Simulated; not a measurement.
**CaF2 with a defect (I on an F site): a single-point run**

Wanted: field gradients for CaF2 with a defect (I on an F site).

Computed with an electronic-structure code (DFT, PBE, plane-wave PAW, default files, scalar-relativistic, unless a step's input says otherwise).

## (1) The starting structure

It takes space group F-43m (No. 216, cubic). The conventional cell has a = 11.032 Å, b = 11.032 Å, c = 11.032 Å, α = 90.00°, β = 90.00°, γ = 90.00°. Ca (site symmetry 3m) has 8 F at 2.39 Å as nearest neighbours. Ca (site symmetry 3m) is surrounded by 7 F at 2.39 Å and 1 I at 2.39 Å. Around I (site symmetry -43m) lie 4 Ca at 2.39 Å. F (site symmetry 2mm) is surrounded by 4 Ca at 2.39 Å. F (site symmetry -43m) is surrounded by 4 Ca at 2.39 Å.

As a file:

```
Ca I F
1.0
     0.00000    5.51605    5.51605
     5.51605    0.00000    5.51605
     5.51605    5.51605    0.00000
Ca I F
8 1 15
Cartesian
  0.0000 0.0000 0.0000
  2.7580 2.7580 0.0000
  2.7580 0.0000 2.7580
  5.5161 2.7580 2.7580
  0.0000 2.7580 2.7580
  2.7580 5.5161 2.7580
  2.7580 2.7580 5.5161
  5.5161 5.5161 5.5161
  4.1370 4.1370 4.1370
  6.8951 6.8951 4.1370
  6.8951 4.1370 6.8951
  9.6531 6.8951 6.8951
  4.1370 6.8951 6.8951
  6.8951 9.6531 6.8951
  6.8951 6.8951 9.6531
  9.6531 9.6531 9.6531
  1.3790 1.3790 1.3790
  4.1370 4.1370 1.3790
  4.1370 1.3790 4.1370
  6.8951 4.1370 4.1370
  1.3790 4.1370 4.1370
  4.1370 6.8951 4.1370
  4.1370 4.1370 6.8951
  6.8951 6.8951 6.8951
```

## (2) The calculation

The input, input.yaml:

```yaml
crystal:
  lattice:
    - [0.0, 5.5160519364, 5.5160519364]
    - [5.5160519364, 0.0, 5.5160519364]
    - [5.5160519364, 5.5160519364, 0.0]
  atoms:
    - { symbol: Ca, position: [0.0, 0.0, 0.0] }
    - { symbol: Ca, position: [0.0, 0.0, 0.5] }
    - { symbol: Ca, position: [0.0, 0.5, 0.0] }
    - { symbol: Ca, position: [0.0, 0.5, 0.5] }
    - { symbol: Ca, position: [0.5, 0.0, 0.0] }
    - { symbol: Ca, position: [0.5, 0.0, 0.5] }
    - { symbol: Ca, position: [0.5, 0.5, 0.0] }
    - { symbol: Ca, position: [0.5, 0.5, 0.5] }
    - { symbol: I, position: [0.375, 0.375, 0.375] }
    - { symbol: F, position: [0.375, 0.375, 0.875] }
    - { symbol: F, position: [0.375, 0.875, 0.375] }
    - { symbol: F, position: [0.375, 0.875, 0.875] }
    - { symbol: F, position: [0.875, 0.375, 0.375] }
    - { symbol: F, position: [0.875, 0.375, 0.875] }
    - { symbol: F, position: [0.875, 0.875, 0.375] }
    - { symbol: F, position: [0.875, 0.875, 0.875] }
    - { symbol: F, position: [0.125, 0.125, 0.125] }
    - { symbol: F, position: [0.125, 0.125, 0.625] }
    - { symbol: F, position: [0.125, 0.625, 0.125] }
    - { symbol: F, position: [0.125, 0.625, 0.625] }
    - { symbol: F, position: [0.625, 0.125, 0.125] }
    - { symbol: F, position: [0.625, 0.125, 0.625] }
    - { symbol: F, position: [0.625, 0.625, 0.125] }
    - { symbol: F, position: [0.625, 0.625, 0.625] }
kpoints:
  mp_grid: { grid: [1, 1, 1] }
scf:
  occupations: { method: fermi_dirac, width: 0.01 }
  max_iter: 100
hamiltonian:
  xc: pbe
  pseudopotentials: { kind: paw }
output:
  forces: true
  stress: true
  populations: true
  efg:
    quadrupole_moments_barn: { Ca: -0.0408, I: -0.68822 }
    contact_densities: true
```

Run with:

```console
$ dft run input.yaml --threads 1 --pin off --max-ram 2560MiB --backend cpu --events-out ev --progress --plain --runs-dir out
```

What happens when this is run?

The program finished normally, with warnings (gradients without spin orbit). It gives a largest force of 6.9 eV/Å, which is large; a structure far from rest gives such values too, whatever the setting.

Look at the input: kpoints.mp_grid.grid is [1, 1, 1]. One k-point can't sample the Brillouin zone of so small a cell.

To check: set kpoints.mp_grid.grid to [3, 3, 3].

Time and hardware: of two timed runs behind this (inputs of 24 atoms), the shorter took 5.8 s of wall time and the longer 29 s, on one thread of Intel Xeon Platinum 8488C (Sapphire Rapids). The hosts were shared, so the times are rough. The program was a development build.
